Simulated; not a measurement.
Input, command and steps of a relaxation.

```yaml
crystal:
  lattice:
    - [0.0, 3.9654996651, 3.9654996651]
    - [3.9654996651, 0.0, 3.9654996651]
    - [3.9654996651, 3.9654996651, 0.0]
  atoms:
    - { symbol: Sr, position: [0.5, 0.5, 0.5] }
    - { symbol: Sr, position: [0.75, 0.75, 0.75] }
    - { symbol: Pd, position: [0.125, 0.125, 0.125] }
    - { symbol: Pd, position: [0.625, 0.125, 0.125] }
    - { symbol: Pd, position: [0.125, 0.125, 0.625] }
    - { symbol: Pd, position: [0.125, 0.625, 0.125] }
basis:
  ecutwfc: 420
kpoints:
  mp_grid: { grid: [8, 8, 8] }
hamiltonian:
  xc: pbe
  dispersion: d3bj
scf:
  occupations: { method: gaussian, width: 0.1 }
output:
  forces: true
  stress: true
  eigenvalues: true
relax:
  adjacent_minimum: "off"
  f_tol: 0.005
  max_steps: 50
  cell: { stress_tol: 0.05 }
```

```bash
dft run input.yaml --threads 1 --pin off --max-ram 2560MiB --backend cpu --events-out ev --progress --plain --runs-dir out
```

The calculation used an electronic-structure code, DFT PBE+D3(BJ), scalar-relativistic, plane waves, PAW.

Of 5 frames 5 are shown, positions in Å and forces in eV/Å; the SCF threshold varies from step to step. Steps run on the plane waves of an earlier cell, with a Pulay correction in the pressure. The basis is chosen afresh for the last frame, the zero of the energies, and at times for earlier ones too; energy and pressure step there, also at an unchanged geometry.

```xyz
6
Lattice="0.0000 3.9655 3.9655 3.9655 0.0000 3.9655 3.9655 3.9655 0.0000" Properties=species:S:1:pos:R:3:forces:R:3 pbc="T T T" step=1 free_energy_over_end_meV_per_atom=12.31 pressure_GPa=-3.90
Sr    3.9655    3.9655    3.9655    0.0000    0.0000    0.0000
Sr    5.9482    5.9482    5.9482    0.0000    0.0000    0.0000
Pd    0.9914    0.9914    0.9914    0.0000    0.0000    0.0000
Pd    0.9914    2.9741    2.9741    0.0000    0.0000    0.0000
Pd    2.9741    2.9741    0.9914    0.0000    0.0000    0.0000
Pd    2.9741    0.9914    2.9741    0.0000    0.0000    0.0000
6
Lattice="0.0000 3.8586 3.8586 3.8586 0.0000 3.8586 3.8586 3.8586 0.0000" Properties=species:S:1:pos:R:3:forces:R:3 pbc="T T T" step=2 free_energy_over_end_meV_per_atom=6.55 pressure_GPa=3.44
Sr    3.8586    3.8586    3.8586    0.0000    0.0000    0.0000
Sr    5.7879    5.7879    5.7879    0.0000    0.0000    0.0000
Pd    0.9647    0.9647    0.9647    0.0000    0.0000    0.0000
Pd    0.9647    2.8940    2.8940    0.0000    0.0000    0.0000
Pd    2.8940    2.8940    0.9647    0.0000    0.0000    0.0000
Pd    2.8940    0.9647    2.8940    0.0000    0.0000    0.0000
6
Lattice="0.0000 3.9073 3.9073 3.9073 0.0000 3.9073 3.9073 3.9073 0.0000" Properties=species:S:1:pos:R:3:forces:R:3 pbc="T T T" step=3 free_energy_over_end_meV_per_atom=-0.16 pressure_GPa=-0.30
Sr    3.9073    3.9073    3.9073    0.0000    0.0000    0.0000
Sr    5.8609    5.8609    5.8609    0.0000    0.0000    0.0000
Pd    0.9768    0.9768    0.9768    0.0000    0.0000    0.0000
Pd    0.9768    2.9304    2.9304    0.0000    0.0000    0.0000
Pd    2.9304    2.9304    0.9768    0.0000    0.0000    0.0000
Pd    2.9304    0.9768    2.9304    0.0000    0.0000    0.0000
6
Lattice="0.0000 3.9030 3.9030 3.9030 0.0000 3.9030 3.9030 3.9030 0.0000" Properties=species:S:1:pos:R:3:forces:R:3 pbc="T T T" step=4 free_energy_over_end_meV_per_atom=-0.23 pressure_GPa=0.00
Sr    3.9030    3.9030    3.9030    0.0000    0.0000    0.0000
Sr    5.8546    5.8546    5.8546    0.0000    0.0000    0.0000
Pd    0.9758    0.9758    0.9758    0.0000    0.0000    0.0000
Pd    0.9758    2.9273    2.9273    0.0000    0.0000    0.0000
Pd    2.9273    2.9273    0.9758    0.0000    0.0000    0.0000
Pd    2.9273    0.9758    2.9273    0.0000    0.0000    0.0000
6
Lattice="0.0000 3.9030 3.9030 3.9030 0.0000 3.9030 3.9030 3.9030 0.0000" Properties=species:S:1:pos:R:3:forces:R:3 pbc="T T T" step=5 free_energy_over_end_meV_per_atom=0.00 pressure_GPa=0.01
Sr    3.9030    3.9030    3.9030    0.0000    0.0000    0.0000
Sr    5.8546    5.8546    5.8546    0.0000    0.0000    0.0000
Pd    0.9758    0.9758    0.9758    0.0000    0.0000    0.0000
Pd    0.9758    2.9273    2.9273    0.0000    0.0000    0.0000
Pd    2.9273    2.9273    0.9758    0.0000    0.0000    0.0000
Pd    2.9273    0.9758    2.9273    0.0000    0.0000    0.0000
```

It took 59 s on 1 thread of Arm Neoverse V1 (shared host), peak memory 0.46 GiB.